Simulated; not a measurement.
## I: the effect of functional

I:

```
CELL_PARAMETERS angstrom
3.68287 -2.42654 0.00000
3.68287 2.42654 0.00000
0.00000 0.00000 9.92232
ATOMIC_POSITIONS crystal
I 0.64930 0.35070 0.38440
I 0.14930 0.85070 0.11560
I 0.35070 0.64930 0.61560
I 0.85070 0.14930 0.88440
```

The cell isn't the ideal one: volume scaled by 1.04.

Alike in all runs:

* Program: an electronic-structure code
* Task: single point
* Potentials or basis: all-electron LAPW, scalar-relativistic
* Cutoff: 244 eV (chosen from the basis error)
* Basis error allowed: 0.002 eV/atom
* k mesh: 7 × 7 × 3
* Occupations: fermi-dirac, width 0.05 eV
* Spin: no spin polarisation

| functional | gap on the mesh (eV) | pressure (GPa) | largest force (eV/Å) |
| --- | --- | --- | --- |
| LDA | ? | ? | ? |
| PBEsol | 1.21 | -0.8 | 0.44 |
| r2SCAN | 1.51 | 0.2 | 0.31 |

Problem. What does the run with functional LDA give?

Solution. gap on the mesh 1.16 eV; pressure -1.7 GPa; largest force 0.41 eV/Å.

Caveats: spin-orbit coupling is left out, which moves the levels of the heavy elements; an odd mesh through Γ misses points on the zone boundary, where band edges often lie.

Wall time of the runs with 4 atoms in the input: LDA single point, 23 s on 2 threads of Arm Neoverse V2; r2SCAN single point, 28 s on 2 threads of Arm Neoverse V2; PBEsol single point, 34 s on 2 threads of Arm Neoverse V1. This isn't a like-for-like benchmark. The hosts were shared, so the times are rough. The program was a development build.
